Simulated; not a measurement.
A generator proposed this cell of CoPd3.

```cif
data_structure
_symmetry_space_group_name_H-M 'Im-3m'
_symmetry_Int_Tables_number 229
_cell_length_a 5.1144
_cell_length_b 5.1144
_cell_length_c 5.1144
_cell_angle_alpha 90.000
_cell_angle_beta 90.000
_cell_angle_gamma 90.000
_cell_volume 133.78
loop_
_atom_site_label
_atom_site_type_symbol
_atom_site_symmetry_multiplicity
_atom_site_Wyckoff_symbol
_atom_site_fract_x
_atom_site_fract_y
_atom_site_fract_z
_atom_site_occupancy
Co1 Co 2 a 0.00000 0.00000 0.00000 1
Pd1 Pd 6 b 0.50000 0.00000 0.00000 1
```

Theory: DFT PBE, scalar-relativistic, plane waves, PAW. Plane waves to 420 eV, a k mesh through Γ of 6×6×6 on the computed 4-atom cell and Gaussian smearing (0.10 eV); collinear spin from starting moments 3.0 0.0 0.0 0.0 μB.

Energies over the elements count from the elements' standard structures at the same level, with no fitted energy shifts.

Task: How far from equilibrium is it?

Result: The pressure is 1.1 GPa (it wants to expand), the largest force is 0.00 eV/Å (symmetry fixes the atoms), and the energy is +0.64 eV/atom against the elements. The shortest distance is 2.56 Å.

Task: Is it a good guess?

Result: A good one: relaxing gains under 0.1 eV/atom (the start's value is from the coarse mesh, so the gain is rough) in 6 ionic steps and ends at +0.64 eV/atom on the finer mesh. The symmetry stays Im-3m (No. 229). The volume per atom grows by 0.8 %, from 16.7 to 16.9 Å³. The shortest distance stays 2.56 Å (Co–Pd and Pd–Pd). Conventional cell: a = 5.128 Å. Co is surrounded by 6 Pd at 2.56 Å; Pd has 2 Co at 2.56 Å and 4 Pd at 2.56 Å.

The last run used collinear spin, a 12×12×12 mesh for its 4-atom cell and Gaussian smearing of 0.10 eV. The magnetic state reached may not be the lowest. The relaxation can't lower the symmetry of the start, and the grade says only how near the guess is to its own end. A structure relaxed within its symmetry needn't be a true minimum. Another cell of CoPd3 relaxed alike, in Pm-3m (a Materials Project cell), lies 0.59 eV/atom lower, so this cell isn't the stable form at this level.

Wall-clock times with 4 atoms in the input, where recorded: PBE single point, 18 s; PBE cell relaxation (3 runs), 38 s to 4.4 min each. They ran on one thread of Arm Neoverse N1. Launch command: `dft run input.yaml --threads 1 --pin off --max-ram 2560MiB --backend cpu --events-out ev --progress --plain --runs-dir out`. Each time covers all that its run computed. The hosts were shared with other jobs. The program was a development build.
